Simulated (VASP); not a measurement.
Input of a VASP 6.6.1 run:

The input INCAR:

```
SYSTEM = TiS
PREC = Accurate
ENCUT = 520
EDIFF = 1E-7
ISMEAR = -1
SIGMA = 0.1
LREAL = .False.
LASPH = .True.
NELM = 150
ALGO = Fast
ISIF = 2
LWAVE = .False.
LCHARG = .False.
LMAXMIX = 4
LDAU = .True.
LDAUTYPE = 2
LDAUL = 2 -1
LDAUU = 6.2 0
LDAUJ = 0 0
LDAUPRINT = 1
GGA = RP
NBANDS = 16
```

Contents of KPOINTS:

```
regular mesh
0
Gamma
  9 9 8
  0 0 0
```

POSCAR

```
TiS
1.0
    3.3101648012      0.0000000000      0.0000000000
   -1.6550824006      2.8666868085      0.0000000000
    0.0000000000      0.0000000000      3.2593967294
Ti S
1 1
Direct
    0.6666666667      0.3333333333      0.0000000000
    0.0000000000      0.0000000000      0.5000000000
```

Potentials or basis: VASP PAW PBE potentials, release 64 (Ti_sv, S).

The run is started by

```console
$ cat potpaw_PBE.64/Ti_sv/POTCAR potpaw_PBE.64/S/POTCAR > POTCAR
$ mpirun -np 1 vasp_std > vasp.out
```

What does it give for the pressure?

7.5 GPa.

Predict the band gap on the k mesh.

none (metal or under the smearing width).

Eigenvalues of the final occupation matrices:
| site | spin | trace | eigenvalues |
| --- | --- | --- | --- |
| site 1 d | 1 | 0.87 | 0.12 0.12 0.20 0.20 0.24 |
| site 1 d | 2 | 0.87 | 0.12 0.12 0.20 0.20 0.24 |

Caveat: the PAW data sets were made with another functional, which shifts forces and pressure a little; U without spin polarisation on a metal has little footing.

Time and hardware: the RPBE+U single point behind this (2 atoms in its input) took 52 s of wall time on one MPI rank of Intel Xeon Platinum 8488C (Sapphire Rapids). The host was shared, so the time is rough.
